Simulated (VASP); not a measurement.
# In3Pd2 (P-3m1) in VASP: further runs

The runs below take In3Pd2 through single point, electron localisation function, with PBE, PBE+dDsC.

Everything below comes from runs of VASP 6.6.1. Logs are shortened: lines on timing, memory, paths and dates and some standing lists are left out, and cuts for length are marked.

**1. The structure**

Symmetry: P-3m1, No. 164, trigonal system. The conventional cell has a = 4.561 Å, b = 4.561 Å, c = 5.564 Å, α = 90.00°, β = 90.00°, γ = 120.00°. In (site symmetry 3m) has 5 Pd at 2.75 to 2.87 Å and 3 In at 3.09 Å as nearest neighbours. Around In (site symmetry -3m) lie 6 Pd at 2.76 Å. Pd (site symmetry 3m) has 8 In at 2.75 to 2.87 Å and 3 Pd at 3.12 Å as nearest neighbours.

The cell comes from a database or a generator and needn't be the stable form of this composition.

**2. Single point, PBE**

Contents of INCAR:

```
SYSTEM = In3Pd2
  PREC = Accurate
  ENCUT = 520
  EDIFF = 1E-6
  ISMEAR = 0
  SIGMA = 0.02
  LREAL = .FALSE.
  LASPH = .TRUE.
  NELM = 100
  ALGO = Normal
  ISIF = 2
  LWAVE = .FALSE.
  LCHARG = .FALSE.
  GGA = PE
  NBANDS = 38
```

Contents of KPOINTS:

```
regular mesh
0
G
  7 7 5
  0 0 0
```

Contents of POSCAR:

```
In3Pd2
1.0
    4.5612204187      0.0000000000      0.0000000000
   -2.2806102093      3.9501327548      0.0000000000
    0.0000000000      0.0000000000      5.5636845500
In Pd
3 2
Cartesian
    2.2806102096      1.3167109181      1.9757616925
   -0.0000000002      2.6334218367      3.5879228575
    0.0000000000      0.0000000000      0.0000000000
    2.2806102096      1.3167109181      4.7290254342
   -0.0000000002      2.6334218367      0.8346591158
```

Potentials or basis: VASP PAW PBE potentials, release 64 (In_d, Pd).

Launch:

```
$ cat potpaw_PBE.64/In_d/POTCAR potpaw_PBE.64/Pd/POTCAR > POTCAR
$ mpirun -np 1 vasp_std > vasp.out
```

OUTCAR:

```text
SYSTEM = In3Pd2
   PREC = Accurate
   ENCUT = 520
   EDIFF = 1E-6
   ISMEAR = 0
   LREAL = .FALSE.
   LASPH = .TRUE.
   NELM = 100
   ISIF = 2
   GGA = PE

 ion  position               nearest neighbor table
   1  0.667  0.333  0.355-   4 2.75   4 2.81   5 2.87   5 2.87   5 2.87   2 3.09   2 3.09   2 3.09
                             3 3.29   3 3.29   3 3.29
   2  0.333  0.667  0.645-   5 2.75   5 2.81   4 2.87   4 2.87   4 2.87   1 3.09   1 3.09   1 3.09
                             3 3.29   3 3.29   3 3.29
   3  0.000  0.000  0.000-   4 2.76   5 2.76   4 2.76   5 2.76   4 2.76   5 2.76   1 3.29   2 3.29
                             2 3.29   1 3.29   1 3.29   2 3.29
   4  0.667  0.333  0.850-   1 2.75   3 2.76   3 2.76   3 2.76   1 2.81   2 2.87   2 2.87   2 2.87
                             5 3.12   5 3.12   5 3.12
   5  0.333  0.667  0.150-   2 2.75   3 2.76   3 2.76   3 2.76   2 2.81   1 2.87   1 2.87   1 2.87
                             4 3.12   4 3.12   4 3.12

  LATTYP: Found a hexagonal cell.
 ALAT       =     4.5612204187
 C/A-ratio  =     1.2197798044

  Lattice vectors:

 A1 = (   4.5612204187,   0.0000000000,   0.0000000000)
 A2 = (  -2.2806102093,   3.9501327548,   0.0000000000)
 A3 = (   0.0000000000,   0.0000000000,   5.5636845500)

Analysis of symmetry for initial positions (statically):
=====================================================================
 Subroutine PRICEL returns:
 Original cell was already a primitive cell.

 Routine SETGRP: Setting up the symmetry group for a
 hexagonal supercell.

 Subroutine GETGRP returns: Found 12 space group operations
 (whereof 12 operations were pure point group operations)
 out of a pool of 24 trial point group operations.

The static configuration has the point symmetry D_3d.

Analysis of symmetry for dynamics (positions and initial velocities):
=====================================================================
 Subroutine PRICEL returns:
 Original cell was already a primitive cell.

 Routine SETGRP: Setting up the symmetry group for a
 hexagonal supercell.

 Subroutine GETGRP returns: Found 12 space group operations
 (whereof 12 operations were pure point group operations)
 out of a pool of 24 trial point group operations.

The dynamic configuration has the point symmetry D_3d.

 Subroutine INISYM returns: Found 12 space group operations
 (whereof 12 operations are pure point group operations),
 and found     1 'primitive' translations

----------------------------------------------------------------------------------------

                                     Primitive cell

  volume of cell :     100.2433

  direct lattice vectors                    reciprocal lattice vectors
     4.561220419  0.000000000  0.000000000     0.219239569  0.126578024  0.000000000
    -2.280610209  3.950132755  0.000000000     0.000000000  0.253156049  0.000000000
     0.000000000  0.000000000  5.563684550     0.000000000  0.000000000  0.179737005

  length of vectors
     4.561220419  4.561220419  5.563684550     0.253156049  0.253156049  0.179737005

  position of ions in fractional coordinates (direct lattice)
     0.666666667  0.333333333  0.355117490
     0.333333333  0.666666667  0.644882510
     0.000000000  0.000000000  0.000000000
     0.666666667  0.333333333  0.849980870
     0.333333333  0.666666667  0.150019130

  ion indices of the primitive-cell ions
   primitive index   ion index
                 1           1
                 2           2
                 3           3
                 4           4
                 5           5

----------------------------------------------------------------------------------------

 KPOINTS: regular mesh

Automatic generation of k-mesh.
 Grid dimensions read from file:
 generate k-points for:    7    7    5

 Generating k-lattice:

  Cartesian coordinates                     Fractional coordinates (reciprocal lattice)
     0.031319938  0.018082575  0.000000000     0.142857143  0.000000000  0.000000000
     0.000000000  0.036165150  0.000000000     0.000000000  0.142857143  0.000000000
     0.000000000  0.000000000  0.035947401     0.000000000  0.000000000  0.200000000

  Length of vectors
     0.036165150  0.036165150  0.035947401

  Shift w.r.t. Gamma in fractional coordinates (k-lattice)
     0.000000000  0.000000000  0.000000000

 Subroutine IBZKPT returns following result:
 ===========================================

 Found     32 irreducible k-points:

 Following reciprocal coordinates:
            Coordinates               Weight
  0.000000  0.000000  0.000000      1.000000
  0.142857 -0.000000  0.000000      6.000000
  0.285714 -0.000000  0.000000      6.000000
  0.428571  0.000000  0.000000      6.000000
  0.142857  0.142857  0.000000      6.000000
  0.285714  0.142857  0.000000     12.000000
[... 16 lines left out ...]
  0.000000  0.142857  0.400000      6.000000
  0.285714 -0.000000  0.400000      6.000000
 [... further k-points ...]
   k-points           NKPTS =     32   k-points in BZ     NKDIM =     32   number of bands    NBANDS=     38
   number of dos      NEDOS =    301   number of ions     NIONS =      5
   total plane-waves  NPLWV =  54432
   dimension x,y,z NGX =    36 NGY =   36 NGZ =   42
   dimension x,y,z NGXF=    72 NGYF=   72 NGZF=   84
   ions per type =               3   2
   NGX,Y,Z   is equivalent  to a cutoff of  13.12, 13.12, 12.55 a.u.
   NGXF,Y,Z  is equivalent  to a cutoff of  26.24, 26.24, 25.10 a.u.
 SYSTEM =  In3Pd2
   PREC   = accura    normal or accurate (medium, high low for compatibility)
   ISTART =      0    job   : 0-new  1-cont  2-samecut
   ICHARG =      2    charge: 1-file 2-atom 10-const
   ISPIN  =      1    spin polarized calculation?
   LNONCOLLINEAR =      F non collinear calculations
   LSORBIT =      F    spin-orbit coupling
   LASPH  =      T    aspherical Exc in radial PAW
   ENCUT  =  520.0 eV  38.22 Ry    6.18 a.u.   8.48  8.48 10.34*2*pi/ulx,y,z
   NELM   =    100;   NELMIN=  2; NELMDL= -5     # of ELM steps
   EDIFF  = 0.1E-05   stopping-criterion for ELM
   LREAL  =      F    real-space projection
   EDIFFG = 0.1E-04   stopping-criterion for IOM
   NSW    =      0    number of steps for IOM
   IBRION =     -1    ionic relax: 0-MD 1-quasi-New 2-CG
   NFREE  =      0    steps in history (QN), initial steepest desc. (CG)
   ISIF   =      2    stress and relaxation
   ISYM   =      2    0-nonsym 1-usesym 2-fastsym
   POTIM  = 0.5000    time-step for ionic-motion
   TEBEG  =    0.0;   TEEND  =   0.0 temperature during run
   PSTRESS=    0.0 pullay stress
   NELECT =      59.0000    total number of electrons
   NUPDOWN=      -1.0000    fix difference up-down
   EMIN   =  10.00;   EMAX   =-10.00  energy-range for DOS
   EFERMI =   0.00;   METHOD = LEGACY
   ISMEAR =     0;   SIGMA  =   0.02  broadening in eV -4-tet -1-fermi 0-gaus
   EFERMI_NEDOS =   21; number of points for ismear=-14 and -15
   IALGO  =     38    algorithm
   IMIX   =      4    mixing-type and parameters
     AMIX     =   0.40;   BMIX     =  1.00
     AMIX_MAG =   1.60;   BMIX_MAG =  1.00
  volume/ion in A,a.u.               =      20.05       135.30
  Fermi-wavevector in a.u.,A,eV,Ry     =   1.371957  2.592622 25.609774  1.882265
  Thomas-Fermi vector in A             =   2.497607
   LORBIT       =      0    0 simple, 1 ext, 2 COOP (PROOUT), +10 PAW based schemes
   GGA     = PE    functional components
   LHFCALC =     F    Hartree Fock is set to
   AEXX    =    0.0000 exact exchange contribution
   IVDW    =     0    specifies the selected vdW correction
   LEPSILON=     F    determine dielectric tensor
   LRPA    =     F    only Hartree local field effects (RPA)
 non-spin polarized calculation
 Gauss-broadening in eV      SIGMA  =   0.02
  energy-cutoff  :      520.00
  volume of cell :      100.24
 maximum number of plane-waves:      2739
 NGX is ok and might be reduce to    36
   NGX = 17   NGY = 17   NGZ = 21

 number of electron      59.0000003 magnetization

 Free energy of the ion-electron system (eV)
  ---------------------------------------------------
  ext. energy  EPLUGINS =         0.00000000
  ---------------------------------------------------
  free energy    TOTEN  =       -20.38810489 eV

  energy without entropy =      -20.38764412  energy(sigma->0) =      -20.38787450

 E-fermi :   9.0693     XC(G=0): -11.3718

 val. band max:        9.0391604325   @ k =   0.0000   0.0000   0.2000
 cond. band min:       9.0722449134   @ k =   0.2857  -0.0000   0.2000
 fundamental gap:      0.0330844809
 Fermi energy:         9.0692533339

 k-point     1 :       0.0000    0.0000    0.0000
  band No.  band energies     occupation
      1      -5.8194      2.00000
      2      -5.8194      2.00000
      3      -5.6158      2.00000
      4      -5.6104      2.00000
      5      -5.5846      2.00000
      6      -5.5846      2.00000
[... 30 lines left out ...]
     37      14.2904      0.00000
     38      16.0881      0.00000

 k-point     2 :       0.1429   -0.0000    0.0000
  band No.  band energies     occupation
      1      -5.8026      2.00000
      2      -5.7821      2.00000
      3      -5.6487      2.00000
      4      -5.6235      2.00000
      5      -5.5822      2.00000
      6      -5.5563      2.00000
[... 30 lines left out ...]
     37      14.3608      0.00000
     38      14.6136      0.00000

 k-point     3 :       0.2857   -0.0000    0.0000
  band No.  band energies     occupation
      1      -5.7563      2.00000
      2      -5.6948      2.00000
      3      -5.6823      2.00000
      4      -5.6095      2.00000
      5      -5.5648      2.00000
      6      -5.5485      2.00000
[... 30 lines left out ...]
     37      14.3370      0.00000
[... 781 lines left out ...]
 k-point    23 :       0.0000    0.1429    0.4000
  band No.  band energies     occupation
      1      -5.7446      2.00000
      2      -5.6841      2.00000
      3      -5.6655      2.00000
      4      -5.6354      2.00000
      5      -5.6318      2.00000
      6      -5.6238      2.00000
[... 30 lines left out ...]
     37      14.2683      0.00000
     38      15.3051      0.00000

 k-point    24 :       0.2857   -0.0000    0.4000
  band No.  band energies     occupation
      1      -5.7746      2.00000
      2      -5.6794      2.00000
      3      -5.6273      2.00000
      4      -5.6101      2.00000
      5      -5.5955      2.00000
      6      -5.5709      2.00000
[... 30 lines left out ...]
     37      16.2979      0.00000
     38      16.5982      0.00000

 [... further k-points ...]

------------------------ aborting loop because EDIFF is reached ----------------------------------------

  FORCE on cell =-STRESS in cart. coord.  units (eV):
  Direction    XX          YY          ZZ          XY          YZ          ZX
  --------------------------------------------------------------------------------------
  -------------------------------------------------------------------------------------
  Total        2.0993982      2.0993982      1.3819644      0.0000000      0.0000000     -0.0000000
  in kB       33.5544517     33.5544517     22.0877868      0.0000000      0.0000000     -0.0000000
  external PRESSURE =      29.7322300 kB  Pullay stress =       0.0000000 kB

 VOLUME and BASIS-vectors are now :
 -----------------------------------------------------------------------------
  energy-cutoff  :      520.00
  volume of cell :      100.24
      direct lattice vectors                 reciprocal lattice vectors
     4.561220419  0.000000000  0.000000000     0.219239569  0.126578024  0.000000000
    -2.280610209  3.950132755  0.000000000     0.000000000  0.253156049  0.000000000
     0.000000000  0.000000000  5.563684550     0.000000000  0.000000000  0.179737005

 POSITION                                       TOTAL-FORCE (eV/Angst)
 -----------------------------------------------------------------------------------
      2.28061      1.31671      1.97576         0.000000     -0.000000      0.027722
     -0.00000      2.63342      3.58792        -0.000000      0.000000     -0.027722
      0.00000      0.00000      0.00000        -0.000000      0.000000     -0.000000
      2.28061      1.31671      4.72903         0.000000      0.000000     -0.013947
     -0.00000      2.63342      0.83466        -0.000000     -0.000000      0.013947
 -----------------------------------------------------------------------------------
    total drift:                                0.000000     -0.000000     -0.000000

  FREE ENERGIE OF THE ION-ELECTRON SYSTEM (eV)
  ---------------------------------------------------
  free  energy   TOTEN  =       -20.3881048919 eV

  energy  without entropy=      -20.3876441159  energy(sigma->0) =      -20.38787450
```

Run time: 90 s. Hardware: 1 thread of Intel Xeon Platinum 8488C (Sapphire Rapids), shared host; peak memory 0.27 GiB.

What came out:

```
Free energy            : -20.3881 eV
Pressure               : 3.0 GPa
Largest force          : 0.028 eV/Å
Band gap on the k mesh : none (metal or under the smearing width)
```

Forces in eV/Å, atoms in the order of the input:
```
In   0.000  0.000  0.028
In   0.000  0.000 -0.028
In   0.000  0.000  0.000
Pd   0.000  0.000 -0.014
Pd   0.000  0.000  0.014
```

Stress tensor (GPa, compression positive):
```
3.36 0.00 0.00
0.00 3.36 0.00
0.00 0.00 2.21
```

(Part 1 of 2 ends here.)
